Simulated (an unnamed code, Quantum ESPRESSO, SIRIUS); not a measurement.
# SnAs: programs and potentials compared

```xyz
2
Lattice="0.0000 2.8405 2.8405 2.8405 0.0000 2.8405 2.8405 2.8405 0.0000" Properties=species:S:1:pos:R:3 pbc="T T T"
Sn    0.0000    0.0000    0.0000
As    2.8405    2.8405    2.8405
```

Alike in all runs: task equation of state; functional LDA; k mesh 8 × 8 × 8; occupations fermi-dirac, width 0.05 eV; no spin polarisation; no spin-orbit coupling. LDA stands for any of its common fits.

| program and potentials | plane-wave cutoff (eV) | notes | equilibrium volume (Å³/atom) | bulk modulus (GPa) |
| --- | --- | --- | --- | --- |
| unnamed code, all-electron LAPW, scalar-relativistic | - | - | 22.81 | 75.3 |
| Quantum ESPRESSO, PseudoDojo 0.4.1 SR LDA standard | 1088 | - | 22.82 | 75.3 |
| SIRIUS, all-electron FP-LAPW, apw+lo standard | - | - | 22.80 | 73.7 |

The equilibrium volume spans 22.80 (SIRIUS, all-electron FP-LAPW, apw+lo standard) to 22.82 Å³/atom (Quantum ESPRESSO, PseudoDojo 0.4.1 SR LDA standard), with all-electron results at 22.80 to 22.81. The bulk modulus spans 73.7 (SIRIUS, all-electron FP-LAPW, apw+lo standard) to 75.3 GPa (Quantum ESPRESSO, PseudoDojo 0.4.1 SR LDA standard), with all-electron results at 73.7 to 75.3.

Differences between rows come from potentials, basis sets and numerical settings, since the functional is the same but for its coding. Runs on potential files found faulty are left out.

Wall time of the runs with 2 atoms in the input: LDA equation of state in the unnamed code, 59 s on one thread of Arm Neoverse V1. The hosts were shared, so the times are rough. The unnamed code was a development build. Quantum ESPRESSO was version 7.5.
